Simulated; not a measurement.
Calculated 75As nuclear quadrupole resonance for CaMgAsO4F

Cell: an entry of the Crystallography Open Database (COD), its atoms then relaxed with PBE in this cell.

Space group C2/c (No. 15); a = 6.6880, b = 8.9440, c = 7.0446 Å, β = 113.15°.

```
site  Wyckoff  site symmetry       x       y       z
  Ca       4e              2  0.5000  0.1662  0.7500
  Mg       4a             -1  0.5000  0.5000  0.4999
  As       4e              2  0.5000  0.8208  0.7499
  O7       8f              1  0.6781  0.9383  0.9272
  O9       8f              1  0.3836  0.2860  0.3800
   F       4e              2  0.5000  0.4167  0.7499
```

One atom of each set is listed; the run and its k-mesh use a cell of 16 atoms with edges of 5.58, 5.58, 7.04 Å.

The numbers come from a DFT calculation (PBE, plane waves and PAW, scalar-relativistic, 420 eV cutoff, Γ-centred 5×5×4 k-points, Fermi–Dirac smearing 0.02 eV).

75As: I = 3/2, Q = 311.0 mb (year-2017 value). Static lattice, zero field.

Task: Predict the zero-field 75As lines of each site.

Result: For I = 3/2 there is one line, ν = (|C_Q|/2)(1 + η²/3)^½.

```json
{"site": "As", "atoms": "2", "V_zz (10²¹ V/m²)": "1.37", "C_Q (MHz)": "10.3", "η": "0.67", "line frequencies (MHz)": "5.54"}
```

The relaxation (6 steps) took 3.8 min of wall time (3.8 min of CPU time) and 0.76 GiB at its peak, on 1 thread of Arm Neoverse V2 (aarch64; 8 cores open to the job, memory cap 3.0 GiB, no GPU), a shared host with a load of 0.4 a core.
